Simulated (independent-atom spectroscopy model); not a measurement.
Data sheet for Ba₂H₆Ru from an independent-atom model

Density 4.831 g/cm³ (from a DFT-relaxed cell); formula mass 382 g/mol; mass fractions Ba 71.9 %, H 1.6 %, Ru 26.5 %.

**X-ray fluorescence.** Calculated with the Sherman equation for a thick sample under monochromatic light: primary fluorescence only, ideal detector. Only a fixed set of main lines is modelled (Kα, Kβ; from Sc Lℓ, Lη, Lα, Lβ1-4,6,15, Lγ1-3; from Gd Mα and Mβ, which are rough), and Siegbahn partners within 80 eV are merged at their weighted mean. Lines under 1 keV or 0.3 % are left out.

Conditions: 17.479 keV photons, incidence 90°, take-off 30° from the surface.

```tsv
energy (keV)	assignment	relative intensity	depth (μm)
2.558	Ru Lα1,2	4.8	0.94
2.683	Ru Lβ1	1.9	1.1
2.755	Ru Lβ3,4	1.1	1.1
2.836	Ru Lβ2,15	0.34	1.2
3.954	Ba Lℓ	2.9	1.6
4.331	Ba Lη	1.5	2.1
4.465	Ba Lα1,2	100.0	2.2
4.827	Ba Lβ1	71.0	2.7
4.897	Ba Lβ3,4	42.9	2.8
4.994	Ba Lβ6	1.1	2.9
5.157	Ba Lβ2,15	22.4	3.1
5.531	Ba Lγ1	8.4	2.0
5.804	Ba Lγ2,3	6.2	1.7
```

The depth is the 1/e sampling depth of each line in this geometry.

**Electron-excited X-ray lines.** Calculated thin-foil intensities (RBEB ionisation, xraylib yields and rates) for an ideal detector. Only a fixed set of main lines is modelled (Kα, Kβ; from Sc Lℓ, Lη, Lα, Lβ1-4,6,15, Lγ1-3; from Gd Mα and Mβ, which are rough), and Siegbahn partners within 80 eV are merged at their weighted mean. Lines under 0.5 % are left out.

Conditions: 200 keV beam, spectrum up to 20 keV.

Peaks as energy (keV) (assignment, relative intensity): 2.253 (Ru Lℓ, 2.2), 2.382 (Ru Lη, 0.65), 2.558 (Ru Lα1,2, 58.4), 2.683 (Ru Lβ1, 21.1), 2.755 (Ru Lβ3,4, 4.8), 2.836 (Ru Lβ2,15, 3.2), 2.965 (Ru Lγ1, 1.2), 3.181 (Ru Lγ2,3, 0.81), 3.954 (Ba Lℓ, 3.9), 4.331 (Ba Lη, 1.2), 4.465 (Ba Lα1,2, 100.0), 4.827 (Ba Lβ1, 44.6), 4.897 (Ba Lβ3,4, 17.6), 4.994 (Ba Lβ6, 0.87), 5.157 (Ba Lβ2,15, 15.8), 5.531 (Ba Lγ1, 7.2), 5.804 (Ba Lγ2,3, 4.0), 19.150 (Ru Kα2, 7.9), 19.279 (Ru Kα1, 15.0).

**Photoelectron survey.** Peak areas are calculated for a homogeneous solid (computed cross sections, dipole angular factors, TPP-2M paths, tabulated binding energies of the elements, no chemical shifts). The TPP-2M gap parameter is set to 0, which shortens the paths if the solid is an insulator. At this photon energy non-dipole terms are ignored and TPP-2M is extrapolated. Listed are full shells bound by more than 14 eV, with kinetic energy above 150 eV and area above 1 % of the strongest (a doublet is listed only if both partners pass the cuts on binding and kinetic energy, and then whole if its stronger partner passes 1 %); Auger lines and the 2s levels of N, O and F are left out, and shallow levels are bands in real solids.

Conditions: photon energy 2984.3 eV, 54.7° between source and analyser.

```
binding energy (eV)  assignment  relative intensity
               14.8    Ba 5p3/2                 3.8
               17.0    Ba 5p1/2                 2.1
               30.3       Ba 5s                 2.3
               43.2    Ru 4p3/2                 4.4
               46.3    Ru 4p1/2                 2.4
               75.0       Ru 4s                 2.7
               89.9    Ba 4d5/2                19.6
               92.6    Ba 4d3/2                13.9
              178.6    Ba 4p3/2                25.5
              192.0    Ba 4p1/2                13.4
              253.5       Ba 4s                11.9
              280.0    Ru 3d5/2                13.9
              284.2    Ru 3d3/2                 9.7
              461.5    Ru 3p3/2                26.0
              483.3    Ru 3p1/2                13.7
              586.1       Ru 3s                12.5
              780.5    Ba 3d5/2               100.0
              795.7    Ba 3d3/2                70.3
             1063.0    Ba 3p3/2                91.5
             1137.0    Ba 3p1/2                45.9
             1293.0       Ba 3s                32.8
```

**X-ray optical constants.** Computed refractive index n = 1 − δ + iβ (Henke tables, independent atoms, no near-edge structure). The attenuation length counts photoabsorption alone, and no critical angle is given where β exceeds 0.3 δ.

```tsv
hν (eV)	δ	β	attenuation length (μm)	critical angle (°)
676.8	8.649e-04	3.919e-04	0.372	–
929.7	5.827e-04	4.535e-04	0.234	–
1120	4.829e-04	2.796e-04	0.315	–
1253.6	4.132e-04	2.077e-04	0.379	–
1770	2.363e-04	7.222e-05	0.772	–
5414.7	2.483e-05	4.972e-06	3.66	0.404
11800	6.111e-06	4.232e-07	19.8	0.200
12398.4	5.532e-06	3.518e-07	22.6	0.191
```

The total electron density is 1.23 per Å³.
